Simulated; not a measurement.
## Does AlGaN2 in P3m1 form from AlN and GaN?

Plane-wave DFT with scalar-relativistic PAW potentials, cutoff 420 eV, Γ-centred meshes chosen by cell and gap, Gaussian smearing with energies taken to zero width. Every cell was relaxed (cell and atoms) in a run of its own, within the symmetry of its start. Functional: PBE.

The ternary relaxed to P3m1, 4 atoms in the computed cell, a = 3.172 Å, c = 5.143 Å; sites (symmetry × multiplicity) Al 3m. × 1, Ga 3m. × 1, N 3m. × 1 + 3m. × 1.

Total energies hold large constants for each element; a whole number of eV per atom of each element is taken off below, which cancels in a balanced reaction.

| compound | lowest structure computed | structures tried | V (Å³/atom) | gap on mesh (eV) | E (eV per formula unit, common shift removed) |
| --- | --- | --- | --- | --- | --- |
| AlGaN2 | P3m1 | 3 | 11.20 | 2.69 | -3.1355 |
| AlN | P6_3mc | 4 | 10.65 | 4.03 | -2.2540 |
| GaN | P6_3mc | 7 | 11.76 | 1.71 | -0.9188 |

Task: Balance the reaction and work out its energy at 0 K.

Result: The balance is AlN + GaN → AlGaN2. ΔE = 0.037 eV per formula unit, 9.3 meV/atom, and the volume changes by 0.0 %. This form of the ternary lies above these binaries, so at 0 K it is at best metastable, by at least this much: a few tens of meV per atom are within reach of entropy at synthesis temperatures (k_BT is 86 meV at 1000 K), though mixing entropy favours a disordered solid solution, not this ordered cell. Against the elements it is bound by 0.90 eV/atom, many times the size of this reaction energy: the binaries together are bound more strongly still, and stability is decided by the small difference. A lower form of a binary that wasn't tried would raise the value, and a lower form of the ternary would lower it.

Timing: 6 timed runs behind this needed 1.9 to 36 s of wall time each (median 17 s), on 1 to 4 threads of various AMD EPYC and Intel Xeon processors (where recorded). Launch command of the longest: `dft run input.yaml --threads 1 --pin off --max-ram 2560MiB --backend cpu --events-out ev --progress --plain --runs-dir out`. Some hosts were shared, so the times are rough. The program was a development build.
